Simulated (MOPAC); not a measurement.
# PM7 on CsLuS2: a test of settings

Which settings matter? One reference run, then one change at a time; some changes are unwise on purpose.

Method: PM7, atoms fixed, no spin polarisation, in MOPAC 23.2.5.

**1. Starting point**

Symmetry: R-3m, No. 166, trigonal system. The conventional cell has a = 3.999 Å, b = 3.999 Å, c = 24.101 Å, α = 90.00°, β = 90.00°, γ = 120.00°. Cs (site symmetry -3m) has 6 S at 3.46 Å as nearest neighbours. Around Lu (site symmetry -3m) lie 6 S at 2.72 Å. S (site symmetry 3m) is surrounded by 3 Lu at 2.72 Å and 3 Cs at 3.46 Å.

As a file:

```cif
data_structure
_symmetry_space_group_name_H-M 'R-3m:H'
_symmetry_Int_Tables_number 166
_cell_length_a 3.9987
_cell_length_b 3.9987
_cell_length_c 24.1006
_cell_angle_alpha 90.000
_cell_angle_beta 90.000
_cell_angle_gamma 120.000
_cell_volume 333.73
loop_
_atom_site_label
_atom_site_type_symbol
_atom_site_symmetry_multiplicity
_atom_site_Wyckoff_symbol
_atom_site_fract_x
_atom_site_fract_y
_atom_site_fract_z
_atom_site_occupancy
Cs1 Cs 3 a 0.00000 0.00000 0.00000 1
Lu1 Lu 3 b 0.66667 0.33333 0.83333 1
S1 S 6 c 0.00000 0.00000 0.77378 1
```

The structure type (database structure) is imposed and need not be the compound's stable one.

**2. The reference run**

The gap of PM6 and PM7 is a difference of Hartree-Fock-like orbital energies, with no screening; it often comes out too large, and it hangs on the parameters.

run.mop

```
PM7 1SCF GRADIENTS AUX(PRECISION=6) THREADS=1
crystal as a cluster of 3x3x1 conventional cells

Cs 0.000000 1 0.000000 1 0.000000 1
Lu -0.000000 1 0.000000 1 12.050317 1
S -0.000000 1 0.000000 1 18.648691 1
S 0.000000 1 0.000000 1 5.451944 1
Cs -1.999338 1 3.462956 1 0.000000 1
Lu -1.999338 1 3.462956 1 12.050317 1
S -1.999338 1 3.462956 1 18.648691 1
S -1.999338 1 3.462956 1 5.451944 1
Cs -3.998677 1 6.925912 1 0.000000 1
Lu -3.998677 1 6.925912 1 12.050317 1
S -3.998677 1 6.925912 1 18.648691 1
S -3.998677 1 6.925912 1 5.451944 1
Cs 3.998677 1 0.000000 1 0.000000 1
Lu 3.998677 1 0.000000 1 12.050317 1
S 3.998677 1 0.000000 1 18.648691 1
S 3.998677 1 0.000000 1 5.451944 1
Cs 1.999338 1 3.462956 1 0.000000 1
Lu 1.999338 1 3.462956 1 12.050317 1
S 1.999338 1 3.462956 1 18.648691 1
S 1.999338 1 3.462956 1 5.451944 1
Cs 1.999338 1 1.154319 1 8.033545 1
Lu 1.999338 1 1.154319 1 20.083862 1
S 1.999338 1 1.154319 1 2.581601 1
S 1.999338 1 1.154319 1 13.485489 1
Cs 0.000000 1 6.925912 1 0.000000 1
Lu 0.000000 1 6.925912 1 12.050317 1
S 0.000000 1 6.925912 1 18.648691 1
S 0.000000 1 6.925912 1 5.451944 1
Cs 0.000000 1 4.617274 1 8.033545 1
Lu 0.000000 1 4.617274 1 20.083862 1
S 0.000000 1 4.617274 1 2.581601 1
S 0.000000 1 4.617274 1 13.485489 1
Cs 0.000000 1 2.308637 1 16.067090 1
Lu 0.000000 1 2.308637 1 4.016772 1
S 0.000000 1 2.308637 1 10.615146 1
S 0.000000 1 2.308637 1 21.519034 1
Cs -1.999338 1 8.080230 1 8.033545 1
Lu -1.999338 1 8.080230 1 20.083862 1
S -1.999338 1 8.080230 1 2.581601 1
S -1.999338 1 8.080230 1 13.485489 1
Cs -1.999338 1 5.771593 1 16.067090 1
Lu -1.999338 1 5.771593 1 4.016772 1
S -1.999338 1 5.771593 1 10.615146 1
S -1.999338 1 5.771593 1 21.519034 1
Cs -3.998677 1 9.234549 1 16.067090 1
Lu -3.998677 1 9.234549 1 4.016772 1
S -3.998677 1 9.234549 1 10.615146 1
S -3.998677 1 9.234549 1 21.519034 1
Cs 7.997354 1 0.000000 1 0.000000 1
Lu 7.997354 1 0.000000 1 12.050317 1
S 7.997354 1 0.000000 1 18.648691 1
S 7.997354 1 0.000000 1 5.451944 1
Cs 5.998015 1 3.462956 1 0.000000 1
Lu 5.998015 1 3.462956 1 12.050317 1
S 5.998015 1 3.462956 1 18.648691 1
S 5.998015 1 3.462956 1 5.451944 1
Cs 5.998015 1 1.154319 1 8.033545 1
Lu 5.998015 1 1.154319 1 20.083862 1
S 5.998015 1 1.154319 1 2.581601 1
S 5.998015 1 1.154319 1 13.485489 1
Cs 3.998677 1 6.925912 1 0.000000 1
Lu 3.998677 1 6.925912 1 12.050317 1
S 3.998677 1 6.925912 1 18.648691 1
S 3.998677 1 6.925912 1 5.451944 1
Cs 3.998677 1 4.617274 1 8.033545 1
Lu 3.998677 1 4.617274 1 20.083862 1
S 3.998677 1 4.617274 1 2.581601 1
S 3.998677 1 4.617274 1 13.485489 1
Cs 3.998677 1 2.308637 1 16.067090 1
Lu 3.998677 1 2.308637 1 4.016772 1
S 3.998677 1 2.308637 1 10.615146 1
S 3.998677 1 2.308637 1 21.519034 1
Cs 1.999338 1 8.080230 1 8.033545 1
Lu 1.999338 1 8.080230 1 20.083862 1
S 1.999338 1 8.080230 1 2.581601 1
S 1.999338 1 8.080230 1 13.485489 1
Cs 1.999338 1 5.771593 1 16.067090 1
Lu 1.999338 1 5.771593 1 4.016772 1
S 1.999338 1 5.771593 1 10.615146 1
S 1.999338 1 5.771593 1 21.519034 1
Cs 0.000000 1 9.234549 1 16.067090 1
Lu 0.000000 1 9.234549 1 4.016772 1
S 0.000000 1 9.234549 1 10.615146 1
S 0.000000 1 9.234549 1 21.519034 1
Cs 9.996692 1 1.154319 1 8.033545 1
Lu 9.996692 1 1.154319 1 20.083862 1
S 9.996692 1 1.154319 1 2.581601 1
S 9.996692 1 1.154319 1 13.485489 1
Cs 7.997354 1 4.617274 1 8.033545 1
Lu 7.997354 1 4.617274 1 20.083862 1
S 7.997354 1 4.617274 1 2.581601 1
S 7.997354 1 4.617274 1 13.485489 1
Cs 7.997354 1 2.308637 1 16.067090 1
Lu 7.997354 1 2.308637 1 4.016772 1
S 7.997354 1 2.308637 1 10.615146 1
S 7.997354 1 2.308637 1 21.519034 1
Cs 5.998015 1 8.080230 1 8.033545 1
Lu 5.998015 1 8.080230 1 20.083862 1
S 5.998015 1 8.080230 1 2.581601 1
S 5.998015 1 8.080230 1 13.485489 1
Cs 5.998015 1 5.771593 1 16.067090 1
Lu 5.998015 1 5.771593 1 4.016772 1
S 5.998015 1 5.771593 1 10.615146 1
S 5.998015 1 5.771593 1 21.519034 1
Cs 3.998677 1 9.234549 1 16.067090 1
Lu 3.998677 1 9.234549 1 4.016772 1
S 3.998677 1 9.234549 1 10.615146 1
S 3.998677 1 9.234549 1 21.519034 1
Tv 11.996031 1 0.000000 1 0.000000 1
Tv -5.998015 1 10.388867 1 0.000000 1
Tv 0.000000 1 0.000000 1 24.100635 1
```

Command:

```
$ mopac run.mop
```

Log (excerpt; [...] marks lines left out):

```text
[...]
          CARTESIAN COORDINATES
    NO.       ATOM           X           Y           Z
     1        Cs          0.0000      0.0000      0.0000
     2        Lu         -0.0000      0.0000     12.0503
     3         S         -0.0000      0.0000     18.6487
     4         S          0.0000      0.0000      5.4519
     5        Cs         -1.9993      3.4630      0.0000
     6        Lu         -1.9993      3.4630     12.0503
     7         S         -1.9993      3.4630     18.6487
     8         S         -1.9993      3.4630      5.4519
     9        Cs         -3.9987      6.9259      0.0000
    10        Lu         -3.9987      6.9259     12.0503
    11         S         -3.9987      6.9259     18.6487
[...]
           Empirical Formula: Cs27 Lu27 S54  =   108 atoms
[...]
     SCF FIELD WAS ACHIEVED
[...]
                                                       MOPAC v23.2.5 Linux
          FINAL HEAT OF FORMATION =      28893.22332 KCAL/MOL =  120889.24637 KJ/MOL
          Calculated Heat of Formation is very large, re-run using keyword 'CHECK'
          H.o.F. per unit cell    =       1070.11938 KCAL, for 27 unit cells, unit cell = Cs1 Lu1 S2
          GRADIENT NORM           =      11152.78305          =       1073.17709 PER ATOM
          IONIZATION POTENTIAL    =          9.939788 EV
          HOMO LUMO ENERGIES (EV) =         -9.940 -9.158
          NO. OF FILLED LEVELS    =        216
          MOLECULAR WEIGHT        =      10043.7948         POINT GROUP:  C1
          VOLUME OF UNIT CELL     =       3003.546 CUBIC ANGSTROMS
          DENSITY                 =          5.553 GRAMS/CC
[...]
              NET ATOMIC CHARGES AND DIPOLE CONTRIBUTIONS
  ATOM NO.   TYPE          CHARGE      No. of ELECS.   s-Pop       p-Pop       d-Pop
    1         Cs           0.762127        0.2379     0.23774     0.00013
    2         Lu           0.589136        2.4109     0.90027     0.00017     1.51043
    3          S          -0.675656        6.6757     1.88155     4.78197     0.01214
    4          S          -0.675642        6.6756     1.88155     4.78196     0.01214
    5         Cs           0.762127        0.2379     0.23774     0.00013
    6         Lu           0.589119        2.4109     0.90026     0.00017     1.51046
    7          S          -0.675573        6.6756     1.88154     4.78190     0.01214
    8          S          -0.675625        6.6756     1.88155     4.78194     0.01214
    9         Cs           0.762134        0.2379     0.23774     0.00013
   10         Lu           0.589145        2.4109     0.90025     0.00017     1.51044
   11          S          -0.675660        6.6757     1.88155     4.78197     0.01214
   12          S          -0.675674        6.6757     1.88155     4.78199     0.01214
[...]
 * JOB ENDED NORMALLY *
[...]
```

It took 1.7 min on 1 thread of Arm Neoverse N1, shared host; peak memory 0.19 GiB.

Gap 0.78 eV. The 108 atoms of the cluster fold only a few k-points onto the zone centre, so gap and energy may not be converged in the cluster's size. The state is unphysical (a heat of formation of +268 kcal/mol an atom), so these numbers say nothing of the crystal.

**3. Change: CUTOFP = 40**

Edit run.mop of step 2 so:

```diff
@@ -1,2 +1,2 @@
-PM7 1SCF GRADIENTS AUX(PRECISION=6) THREADS=1
+PM7 1SCF CUTOFP=40 GRADIENTS AUX(PRECISION=6) THREADS=1
 crystal as a cluster of 3x3x1 conventional cells
```

Command:

```
$ mopac run.mop
```

Log (excerpt; [...] marks lines left out):

```text
[...]
           Empirical Formula: Cs27 Lu27 S54  =   108 atoms
[...]
     SCF FIELD WAS ACHIEVED
[...]
                                                       MOPAC v23.2.5 Linux
          FINAL HEAT OF FORMATION =      28903.33808 KCAL/MOL =  120931.56653 KJ/MOL
          Calculated Heat of Formation is very large, re-run using keyword 'CHECK'
          H.o.F. per unit cell    =       1070.49400 KCAL, for 27 unit cells, unit cell = Cs1 Lu1 S2
          GRADIENT NORM           =      11147.92323          =       1072.70946 PER ATOM
          IONIZATION POTENTIAL    =          9.920349 EV
          HOMO LUMO ENERGIES (EV) =         -9.920 -9.163
          NO. OF FILLED LEVELS    =        216
          MOLECULAR WEIGHT        =      10043.7948         POINT GROUP:  C1
          VOLUME OF UNIT CELL     =       3003.546 CUBIC ANGSTROMS
          DENSITY                 =          5.553 GRAMS/CC
[...]
              NET ATOMIC CHARGES AND DIPOLE CONTRIBUTIONS
  ATOM NO.   TYPE          CHARGE      No. of ELECS.   s-Pop       p-Pop       d-Pop
    1         Cs           0.760968        0.2390     0.23890     0.00013
    2         Lu           0.589672        2.4103     0.90027     0.00017     1.50990
    3          S          -0.675344        6.6753     1.88155     4.78167     0.01212
    4          S          -0.675330        6.6753     1.88155     4.78166     0.01212
    5         Cs           0.760968        0.2390     0.23890     0.00013
    6         Lu           0.589655        2.4103     0.90026     0.00017     1.50992
    7          S          -0.675260        6.6753     1.88154     4.78160     0.01212
    8          S          -0.675314        6.6753     1.88154     4.78165     0.01212
    9         Cs           0.760974        0.2390     0.23889     0.00013
   10         Lu           0.589681        2.4103     0.90026     0.00016     1.50990
   11          S          -0.675348        6.6753     1.88155     4.78168     0.01212
   12          S          -0.675363        6.6754     1.88155     4.78169     0.01212
[...]
 * JOB ENDED NORMALLY *
[...]
```

Wall time 1.8 min (1 thread of Arm Neoverse N1, shared host); peak memory 0.19 GiB.

Against the reference run the gap moves by -0.03 eV and the energy by +4.1 meV/atom. The state is unphysical (a heat of formation of +268 kcal/mol an atom), so these numbers say nothing of the crystal.

**4. Change: method = MNDOD**

Edit run.mop of step 3 so:

```diff
@@ -1,2 +1,2 @@
-PM7 1SCF CUTOFP=40 GRADIENTS AUX(PRECISION=6) THREADS=1
+MNDOD 1SCF GRADIENTS AUX(PRECISION=6) THREADS=1
 crystal as a cluster of 3x3x1 conventional cells
```

Command:

```
$ mopac run.mop
```

Log:

```text
[... start of the log left out ...]
   104         S          5.9980      5.7716     21.5190
   105        Cs          3.9987      9.2345     16.0671
   106        Lu          3.9987      9.2345      4.0168
   107         S          3.9987      9.2345     10.6151
   108         S          3.9987      9.2345     21.5190

  S: (MNDO/d): W.THIEL AND A.A.VOITYUK, J. PHYS. CHEM., 100, 616 (1996)
 DATA ARE NOT AVAILABLE FOR ELEMENT NO. 55
 DATA ARE NOT AVAILABLE FOR ELEMENT NO. 71
  (Parameters are available if AM1 SPARKLE is used)
  (Parameters are available if PM3 SPARKLE is used)
  (Parameters are available if PM6 SPARKLE is used)

          SOME ELEMENTS HAVE BEEN SPECIFIED FOR WHICH
          NO PARAMETERS ARE AVAILABLE.  CALCULATION STOPPED.

          Parameters for some elements are missing

           Empirical Formula: Cs27 Lu27 S54  =   108 atoms

 ******************************************************************************
 *                                                                            *
 *     Error and normal termination messages reported in this calculation     *
 *                                                                            *
 * Parameters for some elements are missing                                   *
 * JOB ENDED NORMALLY                                                         *
 *                                                                            *
 ******************************************************************************

 TOTAL JOB TIME:             0.01 SECONDS

 == MOPAC DONE ==
```

It took 0.06 s on 1 thread of Arm Neoverse N1, shared host; peak memory 0.014 GiB.

The program refused the job: «Parameters for some elements are missing».

(Part 1 of 2 ends here.)
